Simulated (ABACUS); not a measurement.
# Ni (P6_3/mmc) in ABACUS: further runs, part 2 of 2

ABACUS 3.10.1. Earlier steps stand in the parts before.

**4. Single point, PBE, collinear spin, ferromagnetic start**

INPUT reads:

```
INPUT_PARAMETERS
suffix              Ni
calculation         scf
basis_type          lcao
pseudo_dir          ./
orbital_dir         ./
symmetry            1
dft_functional      pbe
ecutwfc             100
pseudo_rcut         10
nspin               2
nbands              20
ks_solver           genelpa
smearing_method     fd
smearing_sigma      0.00367493
scf_thr             1e-07
scf_nmax            100
mixing_type         broyden
mixing_beta         0.4
cal_force           1
cal_stress          1
out_mul             1
out_chg             1
out_pot             2
out_elf             1
```

STRU reads:

```
ATOMIC_SPECIES
Ni 58.6934 Ni.upf

NUMERICAL_ORBITAL
Ni_confined-atom_7au_2s1p1d.orb

LATTICE_CONSTANT
1.8897261246

LATTICE_VECTORS
2.4480228978 0.0000000000 0.0000000000
-1.2240114489 2.1200500186 0.0000000000
0.0000000000 0.0000000000 4.0728075700

ATOMIC_POSITIONS
Direct

Ni
0.0
2
0.6666666667 0.3333333333 0.7500000000 1 1 1 mag 1
0.3333333333 0.6666666667 0.2500000000 1 1 1 mag 1
```

KPT reads:

```
K_POINTS
0
Gamma
12 12 7 0 0 0
```

Potentials or basis: PseudoDojo NC SR 0.4.1 PBE standard, SZ LCAO (the cutoffs set its grid).

Run with:

```bash
> OMP_NUM_THREADS=1 mpirun -np 4 abacus > log
```

running log:

```text
ABACUS v3.10.1

               Atomic-orbital Based Ab-initio Computation at UStc

 ------------------------------------------------------------------------------------

 READING GENERAL INFORMATION
                           global_out_dir = OUT.Ni/
                           global_in_card = INPUT
                               pseudo_dir = ./
                              orbital_dir = ./
                                    DSIZE = 4
                                    GSIZE = 1

 READING UNITCELL INFORMATION
                                    ntype = 1
                  lattice constant (Bohr) = 1.88973
              lattice constant (Angstrom) = 1

 READING ATOM TYPE 1
                               atom label = Ni
                      L=0, number of zeta = 2
                      L=1, number of zeta = 1
                      L=2, number of zeta = 1
             number of atom for this type = 2
               magnetization of element 1 = 1

                        TOTAL ATOM NUMBER = 2
DIRECT COORDINATES
    atom                   x                   y                   z     mag                  vx                  vy                  vz
taud_Ni1            0.6666666667        0.3333333333        0.7500000000  1.0000        0.0000000000        0.0000000000        0.0000000000
taud_Ni2            0.3333333333        0.6666666667        0.2500000000  1.0000        0.0000000000        0.0000000000        0.0000000000

                          Volume (Bohr^3) = 142.644
                             Volume (A^3) = 21.1376

 Lattice vectors: (Cartesian coordinate: in unit of a_0)
             +2.44802                  +0                  +0
             -1.22401            +2.12005                  +0
                   +0                  +0            +4.07281
 Reciprocal vectors: (Cartesian coordinate: in unit of 2 pi/a_0)
            +0.408493           +0.235843                  -0
                   -0           +0.471687                  -0
                   +0                  -0           +0.245531
 The esolver type has been set to : ksdft_lcao

                PAO radial cut off (Bohr) = 10

[... 219 lines left out ...]
                dimension of extened grid = [ 29, 29, 31 ]
                            UnitCellTotal = 100
              Atom number in sub-FFT-grid = 2
    Local orbitals number in sub-FFT-grid = 20
                                ParaV.nnr = 11350
                                 init_chg = atomic

 LCAO ALGORITHM --------------- ION=   1  ELEC=   1--------------------------------
          total magnetism (Bohr mag/cell) = 1.16509
       absolute magnetism (Bohr mag/cell) = 1.16545
                        nelec for spin up = 18.5825
                      nelec for spin down = 17.4175
[... 196 lines left out ...]
 Density error is 7.90858501955e-08
----------------------------------------------------------
     Energy           Rydberg                 eV
----------------------------------------------------------
 E_KohnSham     -670.5579431196      -9123.4088655862
 E_KS(sigma->0) -670.5568253883      -9123.3936580719
 E_Harris       -670.5579462416      -9123.4089080629
 E_band         -26.0472006142       -354.3903453024
 E_one_elec     -328.5619561778      -4470.3147500444
 E_Hartree      196.7924920925       2677.4992160785
 E_xc           -87.5138457943       -1190.6869566957
 E_Ewald        -451.2723977775      -6139.8759598959
 E_entropy(-TS) -0.0022354626        -0.0304150288
 E_descf        0.0000000000         0.0000000000
 E_exx          0.0000000000         0.0000000000
 E_Fermi        1.7584387477         23.9247865533
----------------------------------------------------------

 charge density convergence is achieved
 final etot is -9123.4088656 eV
 EFERMI = 23.924786553 eV
The vacuum level is 17.624156214 eV

 STATE ENERGY(eV) AND OCCUPATIONS    NSPIN == 2
SPIN UP :
 1/76 kpoint (Cartesian) = 0.0000 0.0000 0.0000 (614 pws)
       1       -78.0550    0.000992063
       2       -78.0126    0.000992063
       3       -38.9817    0.000992063
       4       -38.7798    0.000992063
       5       -38.7798    0.000992063
       6       -38.7429    0.000992063
[... 122 lines left out ...]
      19        23.7295     0.00583503
      20        30.4284    1.92613e-59

[... levels at 146 further k points ...]

-------------------------------------------------
 Total Magnetism (uB)
-------------------------------------------------
                        Ni1         0.7547084039
                        Ni2         0.7547084039
-------------------------------------------------

 correction force for each atom along direction 1 is -7.25375e-15
 correction force for each atom along direction 2 is 4.45377e-14
 correction force for each atom along direction 3 is 5.20764e-15
------------------------------------------------------------------------------------------
 TOTAL-FORCE (eV/Angstrom)
------------------------------------------------------------------------------------------
                       Ni1         0.0000000000         0.0000000000         0.0000000000
                       Ni2         0.0000000000         0.0000000000         0.0000000000
------------------------------------------------------------------------------------------

----------------------------------------------------------------
 TOTAL-STRESS (KBAR)
----------------------------------------------------------------
       486.4437520568         0.0000000000         0.0000000000
         0.0000000000       486.4437520296         0.0000000000
         0.0000000000        -0.0000000000       436.9187640558
----------------------------------------------------------------
 TOTAL-PRESSURE: 469.935423 KBAR

 --------------------------------------------
 !FINAL_ETOT_IS -9123.4088655862269661 eV
 --------------------------------------------
```

stdout:

```text
ABACUS v3.10.1

               Atomic-orbital Based Ab-initio Computation at UStc

%%%%%%%%%%%%%%%%%%%%%%%%%%%%%%%%%%%%%%%%%%%%%%%%%%%%%%%%%%%%%%%%%%%%%%%%%%%%%%%%%%%%%%%%%%%%%%%%%%%%%%%%%
 Warning: the number of valence electrons in pseudopotential > 10 for Ni: [Ar] 3d8 4s2
[... 39 lines left out ...]
 TOTAL-STRESS (KBAR)
----------------------------------------------------------------
       486.4437520568         0.0000000000         0.0000000000
         0.0000000000       486.4437520296         0.0000000000
         0.0000000000        -0.0000000000       436.9187640558
----------------------------------------------------------------
 TOTAL-PRESSURE: 469.935423 KBAR
```

mulliken.txt:

```text
 0
CALCULATE THE MULLIkEN ANALYSIS FOR EACH ATOM
 Total charge of spin 1:	18.75
 Total charge of spin 2:	17.25
 Total charge:	36
Decomposed Mulliken populations
[... 40 lines left out ...]
dxy                                    0              0.9597              0.8278              1.7875              0.1319
SUM OVER M                                            4.7502              3.9922              8.7424              0.7579
SUM OVER M+Zeta                                       4.7502              3.9922              8.7424              0.7579

SUM OVER M+Zeta+L                                     9.3774              8.6226             18.0000              0.7547

Total Charge on atom:                 Ni             18.0000
Total Magnetism on atom:              Ni              0.7547
```

These settings aren't checked as converged: the numbers below hold their error.

Results:

| Property | Result |
| --- | --- |
| Free energy | -9123.4089 eV |
| Pressure | 47.0 GPa |
| Band gap on the k mesh | none (metal or under the smearing width) |
| Net moment | 1.51 μB per cell |
| Absolute moment | 1.51 μB per cell |
| Site moments | Ni +0.75 μB |

Caveat: the atomic orbitals were generated for these runs and aren't a published set; the pressure on the cell as given is tens of GPa; the basis of atomic orbitals isn't converged, which shifts pressures, moduli and gaps.
